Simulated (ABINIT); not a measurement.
# InTe (Pm-3m) in ABINIT: notebook

The runs below take InTe through single point, with PBEsol, RPBE, BLYP.

All numbers are computed with ABINIT 10.8.3 (patched build); they aren't measurements. Logs are shortened: lines on timing, memory, paths and dates and some standing lists are left out, and cuts for length are marked. The log counts tension as positive stress, the text compression.

## Step 1: The crystal as given

Symmetry: Pm-3m, No. 221, cubic system. Conventional cell: a = 3.882 Å, b = 3.882 Å, c = 3.882 Å, α = 90.00°, β = 90.00°, γ = 90.00°. Around Te (site symmetry m-3m) lie 8 In at 3.36 Å. In (site symmetry m-3m) is surrounded by 8 Te at 3.36 Å.

The cell comes from a database or a generator and needn't be the stable form of this composition.

## Step 2: Single point, PBEsol

File run.abi:

```
# Pseudopotentials
pp_dirpath "./"
pseudos "Te.GGA_PBE-JTH.xml, In.GGA_PBE-JTH.xml"

# Structure
acell 3*1.0
rprim
     7.3365895583     0.0000000000     0.0000000000
     0.0000000000     7.3365895583     0.0000000000
     0.0000000000     0.0000000000     7.3365895583
ntypat 2
znucl 52 49
natom 2
typat 1 2
xred
     0.5000000000     0.5000000000     0.5000000000
     0.0000000000     0.0000000000     0.0000000000

# Plane-wave basis
ecut 26.0
pawecutdg 48.0
pawxcdev 0

# k points
kptopt 1
ngkpt 7 7 7
nshiftk 1
shiftk 0.0 0.0 0.0

# Exchange and correlation
ixc -116133

# Bands and occupations
nband 14
occopt 3
tsmear 0.05 eV

# SCF cycle
nstep 100
tolvrs 1.0e-9

# Output
iomode 3
prtwf 0
prteig 0
prtebands 0
enunit 1
prtden 1
prtvha 1
prtvclmb 1
prtpot 1
```

Potentials or basis: JTH PAW PBE v2.0.

Started as:

```sh
abinit run.abi > log 2>&1
```

run.abo:

```text
.Version 10.8.3 of ABINIT
 Symmetries : space group Pm -3 m (#221); Bravais cP (primitive cubic)
================================================================================
 Values of the parameters that define the memory need of the present run
     intxc =       0    ionmov =       0      iscf =      17    lmnmax =      18
     lnmax =       6     mgfft =      36  mpssoang =       3    mqgrid =    3001
     natom =       2  nloc_mem =       2    nspden =       1   nspinor =       1
    nsppol =       1      nsym =      48    n1xccc =       1    ntypat =       2
    occopt =       3   xclevel =       2
       mpw =        2511          nfft =       46656          nkpt =          20
 PAW method is used; the additional fine FFT grid is defined by:
   mgfftf=        48    nfftf =    110592
================================================================================
================================================================================

--------------------------------------------------------------------------------
------------- Echo of variables that govern the present computation ------------
--------------------------------------------------------------------------------
 -outvars: echo values of preprocessed input variables --------
            acell      1.0000000000E+00  1.0000000000E+00  1.0000000000E+00 Bohr
              amu      1.27600000E+02  1.14820000E+02
             ecut      2.60000000E+01 Hartree
           enunit           1
              ixc     -116133
         kptrlatt        7    0    0      0    7    0      0    0    7
          kptrlen      5.13561269E+01
            natom           2
            nband          14
            ngfft          36      36      36
          ngfftdg          48      48      48
             nkpt          20
            nstep         100
             nsym          48
           ntypat           2
           occopt           3
        pawecutdg      4.80000000E+01 Hartree
         pawxcdev           0
        prtebands           0
           prteig           0
           prtpot           1
         prtvclmb           1
           prtvha           1
            prtwf           0
            rprim      7.3365895583E+00  0.0000000000E+00  0.0000000000E+00
                       0.0000000000E+00  7.3365895583E+00  0.0000000000E+00
                       0.0000000000E+00  0.0000000000E+00  7.3365895583E+00
          spgroup         221
           tolvrs      1.00000000E-09
           tsmear      1.83746611E-03 Hartree
            typat      1  2
           useylm           1
           xangst      1.9411779987E+00  1.9411779987E+00  1.9411779987E+00
                       0.0000000000E+00  0.0000000000E+00  0.0000000000E+00
            xcart      3.6682947792E+00  3.6682947792E+00  3.6682947792E+00
                       0.0000000000E+00  0.0000000000E+00  0.0000000000E+00
             xred      5.0000000000E-01  5.0000000000E-01  5.0000000000E-01
                       0.0000000000E+00  0.0000000000E+00  0.0000000000E+00
            znucl       52.00000   49.00000

================================================================================

 chkinp: Checking input parameters for consistency.

================================================================================
== DATASET  1 ==================================================================

--- !DatasetInfo
iteration_state: {dtset: 1, }
dimensions: {natom: 2, nkpt: 20, mband: 14, nsppol: 1, nspinor: 1, nspden: 1, mpw: 2511, }
cutoff_energies: {ecut:  26.0, pawecutdg:  48.0, }
electrons: {nelect:   1.90000000E+01, charge:   0.00000000E+00, occopt:   3.00000000E+00, tsmear:   1.83746611E-03, }
meta: {optdriver: 0, ionmov: 0, optcell: 0, iscf: 17, paral_kgb: 0, }
...

 Real(R)+Recip(G) space primitive vectors, cartesian coordinates (Bohr,Bohr^-1):
 R(1)=  7.3365896  0.0000000  0.0000000  G(1)=  0.1363031  0.0000000  0.0000000
 R(2)=  0.0000000  7.3365896  0.0000000  G(2)=  0.0000000  0.1363031  0.0000000
 R(3)=  0.0000000  0.0000000  7.3365896  G(3)=  0.0000000  0.0000000  0.1363031
 Unit cell volume ucvol=  3.9489594E+02 bohr^3
 Angles (23,13,12)=  9.00000000E+01  9.00000000E+01  9.00000000E+01 degrees

 Coarse grid specifications (used for wave-functions):

 getcut: wavevector=  0.0000  0.0000  0.0000  ngfft=  36  36  36
         ecut(hartree)=     26.000   => boxcut(ratio)=   2.13775

 Fine grid specifications (used for densities):

 getcut: wavevector=  0.0000  0.0000  0.0000  ngfft=  48  48  48
         ecut(hartree)=     48.000   => boxcut(ratio)=   2.09779

--- Pseudopotential description ------------------------------------------------
- pspini: atom type   1  psp file is ./Te.GGA_PBE-JTH.xml
 Pseudopotential format is: paw10
 basis_size (lnmax)=  4 (lmn_size=  8), orbitals=   0   0   1   1
 Spheres core radius: rc_sph= 2.31107438
 Shapefunction is SIN type: shapef(r)=[sin(pi*r/rshp)/(pi*r/rshp)]**2
 Radius for shape functions =  2.10488624
 Compensation charge density is not taken into account in XC energy/potential

- pspini: atom type   2  psp file is ./In.GGA_PBE-JTH.xml
 Pseudopotential format is: paw10
 basis_size (lnmax)=  6 (lmn_size= 18), orbitals=   0   0   1   1   2   2
 Spheres core radius: rc_sph= 2.50644782
 Shapefunction is BESSEL type: shapef(r,l)=aa(1,l)*jl(q(1,l)*r)+aa(2,l)*jl(q(2,l)*r)
 Radius for shape functions =  1.40569481
 Compensation charge density is not taken into account in XC energy/potential

   2.58042277E+03                                ecore*ucvol(ha*bohr**3)
--------------------------------------------------------------------------------

[... 7 lines left out ...]

     iter   Etot(hartree)      deltaE(h)  residm     nres2
 ETOT  1  -66.320615366475    -6.632E+01 2.097E-01 1.098E+00
 ETOT  2  -66.383690477129    -6.308E-02 7.426E-03 3.616E-01
 ETOT  3  -66.383567819895     1.227E-04 1.335E-03 9.097E-02
 ETOT  4  -66.383532595140     3.522E-05 1.023E-03 1.290E-03
 ETOT  5  -66.383533770829    -1.176E-06 6.337E-04 2.162E-05
 ETOT  6  -66.383533859743    -8.891E-08 6.537E-04 1.530E-06
 ETOT  7  -66.383533861766    -2.024E-09 2.746E-04 2.222E-07
 ETOT  8  -66.383533861968    -2.019E-10 3.392E-04 3.774E-09
 ETOT  9  -66.383533861987    -1.843E-11 1.097E-04 5.189E-10

 At SCF step    9       nres2   =  5.19E-10 < tolvrs=  1.00E-09 =>converged.

 Cartesian components of stress tensor (hartree/bohr^3)
  sigma(1 1)=  9.97785540E-05  sigma(3 2)=  0.00000000E+00
  sigma(2 2)=  9.97785540E-05  sigma(3 1)=  0.00000000E+00
  sigma(3 3)=  9.97785540E-05  sigma(2 1)=  0.00000000E+00

--- !ResultsGS
iteration_state: {dtset: 1, }
comment   : Summary of ground state results
lattice_vectors:
- [  7.3365896,   0.0000000,   0.0000000, ]
- [  0.0000000,   7.3365896,   0.0000000, ]
- [  0.0000000,   0.0000000,   7.3365896, ]
lattice_lengths: [   7.33659,    7.33659,    7.33659, ]
lattice_angles: [ 90.000,  90.000,  90.000, ] # degrees, (23, 13, 12)
lattice_volume:   3.9489594E+02
convergence: {deltae: -1.843E-11, res2:  5.189E-10, residm:  1.097E-04, diffor: null, }
etotal    :  -6.63835339E+01
entropy   :   0.00000000E+00
fermie    :  -6.15579831E-02
cartesian_stress_tensor: # hartree/bohr^3
- [  9.97785540E-05,   0.00000000E+00,   0.00000000E+00, ]
- [  0.00000000E+00,   9.97785540E-05,   0.00000000E+00, ]
- [  0.00000000E+00,   0.00000000E+00,   9.97785540E-05, ]
pressure_GPa:  -2.9356E+00
xred      :
- [  5.0000E-01,   5.0000E-01,   5.0000E-01, Te]
- [  0.0000E+00,   0.0000E+00,   0.0000E+00, In]
cartesian_forces: # hartree/bohr
- [ -0.00000000E+00,  -0.00000000E+00,  -0.00000000E+00, ]
- [ -0.00000000E+00,  -0.00000000E+00,  -0.00000000E+00, ]
force_length_stats: {min:   0.00000000E+00, max:   0.00000000E+00, mean:   0.00000000E+00, }
...

 Integrated electronic density in atomic spheres:
 ------------------------------------------------
 Atom  Sphere_radius  Integrated_density
    1        2.31107          3.05864413
    2        2.50645         11.00754122

================================================================================

 ----iterations are completed or convergence reached----

 Mean square residual over all n,k,spin=   40.348E-08; max=  10.965E-05
 reduced coordinates (array xred) for    2 atoms
       0.500000000000      0.500000000000      0.500000000000
       0.000000000000      0.000000000000      0.000000000000
 rms dE/dt=  0.0000E+00; max dE/dt=  0.0000E+00; dE/dt below (all hartree)
    1       0.000000000000      0.000000000000      0.000000000000
    2       0.000000000000      0.000000000000      0.000000000000

 cartesian coordinates (angstrom) at end:
    1      1.94117799868372     1.94117799868372     1.94117799868372
    2      0.00000000000000     0.00000000000000     0.00000000000000

 cartesian forces (hartree/bohr) at end:
    1     -0.00000000000000    -0.00000000000000    -0.00000000000000
    2     -0.00000000000000    -0.00000000000000    -0.00000000000000
 frms,max,avg= 0.0000000E+00 0.0000000E+00   0.000E+00  0.000E+00  0.000E+00 h/b

 cartesian forces (eV/Angstrom) at end:
    1     -0.00000000000000    -0.00000000000000    -0.00000000000000
    2     -0.00000000000000    -0.00000000000000    -0.00000000000000
 frms,max,avg= 0.0000000E+00 0.0000000E+00   0.000E+00  0.000E+00  0.000E+00 e/A
 length scales=  1.000000000000  1.000000000000  1.000000000000 bohr
              =  0.529177210544  0.529177210544  0.529177210544 angstroms
 Fermi (or HOMO) energy (eV) =  -1.67508   Average Vxc (eV)=  -9.98642
 Eigenvalues (   eV  ) for nkpt=  20  k points:
 kpt#   1, nband= 14, wtk=  0.00292, kpt=  0.0000  0.0000  0.0000 (reduced coord)
 -16.08529  -16.08529  -15.99113  -15.99113  -15.99113  -13.78683   -5.03452   -3.00404
  -3.00404   -3.00404    2.44236    2.44236    5.43805    5.43805
 prteigrs : prtvol=0 or 1, do not print more k-points.

--- !EnergyTerms
iteration_state     : {dtset: 1, }
comment             : Components of total free energy in Hartree
kinetic             :  1.63834577793701E+01
hartree             :  2.27367675380391E+01
xc                  : -1.14989719176584E+01
Ewald energy        : -4.81659760984148E+01
psp_core            :  6.53443730630448E+00
local_psp           : -6.20416706502300E+01
PAW spherical_terms :  9.66910716216460E+00
internal            : -6.63828488804249E+01
'-kT*entropy'       : -6.88042020286907E-04
total_energy        : -6.63835369224452E+01
total_energy_eV     : -1.80638806357100E+03
...

--- !EnergyTermsDC
iteration_state     : {dtset: 1, }
comment             : '"Double-counting" decomposition of free energy'
band_energy         : -7.98681113280975E+00
Ewald energy        : -4.81659760984148E+01
psp_core            :  6.53443730630448E+00
xc_dc               : -2.65392894743755E+01
PAW spherical_terms :  9.77479357932901E+00
internal            : -6.63828458199665E+01
'-kT*entropy'       : -6.88042020286907E-04
total_energy_dc     : -6.63835338619868E+01
total_energy_dc_eV  : -1.80638798029168E+03
...

--- !EnergyTermsWithPAWCore
iteration_state     : {dtset: 1, }
comment             : 'Components of total free energy, including PAW core contributions'
Total energy        : -1.26708009895336E+04
Total energy DC     : -1.26708009864732E+04
Total energy (eV)   : -3.44790059772158E+05
Total energy DC (eV): -3.44790059688878E+05
...

 Cartesian components of stress tensor (hartree/bohr^3)
  sigma(1 1)=  9.97785540E-05  sigma(3 2)=  0.00000000E+00
  sigma(2 2)=  9.97785540E-05  sigma(3 1)=  0.00000000E+00
  sigma(3 3)=  9.97785540E-05  sigma(2 1)=  0.00000000E+00

-Cartesian components of stress tensor (GPa)         [Pressure= -2.9356E+00 GPa]
- sigma(1 1)=  2.93558641E+00  sigma(3 2)=  0.00000000E+00
- sigma(2 2)=  2.93558641E+00  sigma(3 1)=  0.00000000E+00
- sigma(3 3)=  2.93558641E+00  sigma(2 1)=  0.00000000E+00

== END DATASET(S) ==============================================================
================================================================================

 -outvars: echo values of variables after computation  --------
            acell      1.0000000000E+00  1.0000000000E+00  1.0000000000E+00 Bohr
           etotal     -6.6383533862E+01
            fcart     -0.0000000000E+00 -0.0000000000E+00 -0.0000000000E+00
                      -0.0000000000E+00 -0.0000000000E+00 -0.0000000000E+00
            rprim      7.3365895583E+00  0.0000000000E+00  0.0000000000E+00
                       0.0000000000E+00  7.3365895583E+00  0.0000000000E+00
                       0.0000000000E+00  0.0000000000E+00  7.3365895583E+00
           strten      9.9778554038E-05  9.9778554038E-05  9.9778554038E-05
                       0.0000000000E+00  0.0000000000E+00  0.0000000000E+00
           xangst      1.9411779987E+00  1.9411779987E+00  1.9411779987E+00
                       0.0000000000E+00  0.0000000000E+00  0.0000000000E+00
             xred      5.0000000000E-01  5.0000000000E-01  5.0000000000E-01
                       0.0000000000E+00  0.0000000000E+00  0.0000000000E+00
 Calculation completed.
```

It took 35 s on 1 thread of Arm Neoverse N1, shared host; peak memory 0.13 GiB.

Results:

* Free energy: -1806.3880 eV
* Pressure: -2.9 GPa
* Band gap on the k mesh: none (metal or under the smearing width)
* Valence electrons inside the program's atomic spheres: Te 3.06; In 11.01

Levels at points of the mesh, in eV from the Fermi level:
```
           k point  band 7  band 8  band 9  band 10  band 11  band 12
(0.00, 0.00, 0.00)   -3.36   -1.33   -1.33    -1.33     4.12     4.12
```

Caveat: the PAW data sets were made with another functional, which shifts forces and pressure a little.

## Step 3: Single point, RPBE

run.abi, as its differences from that of step 2:

```diff
@@ -30,3 +30,3 @@
 # Exchange and correlation
-ixc -116133
+ixc 15
```

Potentials or basis: JTH PAW PBE v2.0.

Started as:

```sh
abinit run.abi > log 2>&1
```

Run time: 33 s. Hardware: 1 thread of Arm Neoverse N1, shared host; peak memory 0.13 GiB.

Results (log left out):

```yaml
Free_energy: -1803.6611 eV
Pressure: 1.2 GPa
Band_gap_on_the_k_mesh: none (metal or under the smearing width)
Valence_electrons_inside_the_program's_atomic_spheres: Te 3.07; In 11.00
```

Levels at points of the mesh, in eV from the Fermi level:
| k point | band 6 | band 7 | band 8 | band 9 | band 10 | band 11 | band 12 | band 13 |
| --- | --- | --- | --- | --- | --- | --- | --- | --- |
| (0.00, 0.00, 0.00) | -12.10 | -3.28 | -1.35 | -1.35 | -1.35 | 4.13 | 4.13 | 7.17 |

Caveat: the PAW data sets were made with another functional, which shifts forces and pressure a little.

## Step 4: Single point, BLYP

run.abi, as its differences from that of step 3:

```diff
@@ -30,3 +30,3 @@
 # Exchange and correlation
-ixc 15
+ixc -106131
```

Started as:

```sh
abinit run.abi > log 2>&1
```

It took 35 s on 1 thread of Arm Neoverse N1, shared host; peak memory 0.13 GiB.

It converged, with:

```yaml
Free_energy: -1802.5637 eV
Pressure: 4.2 GPa
Band_gap_on_the_k_mesh: none (metal or under the smearing width)
Valence_electrons_inside_the_program's_atomic_spheres: Te 3.11; In 11.05
```

Levels at points of the mesh, in eV from the Fermi level:
```tsv
k point	band 7	band 8	band 9	band 10	band 11	band 12	band 13	band 14
(0.00, 0.00, 0.00)	-3.41	-1.27	-1.27	-1.27	4.59	4.59	7.03	7.03
```

Caveat: the PAW data sets were made with another functional, which shifts forces and pressure a little. Spin-orbit coupling is left out, which matters for the levels of Te.

## Step 5: Overview

```tsv
level	gap on the mesh (eV)	pressure (GPa)
PBEsol	none	-2.9
RPBE	none	1.2
BLYP	none	4.2
```

Alike in all rows: task single point; potentials or basis JTH PAW PBE v2.0; no spin polarisation; cell as given; k mesh 7 × 7 × 7; cutoff (eV) 707; smearing fermi-dirac 0.05 eV.

Every run on the cell as given and a fine mesh finds a metal. The pressure there spans -2.9 GPa (PBEsol) to 4.2 GPa (BLYP); a positive pressure means that this level wants a larger cell, a negative one a smaller.

Caveats: the PAW data sets were made with another functional, which shifts forces and pressure a little.

Absolute energies hang on the potentials; compare differences alone.
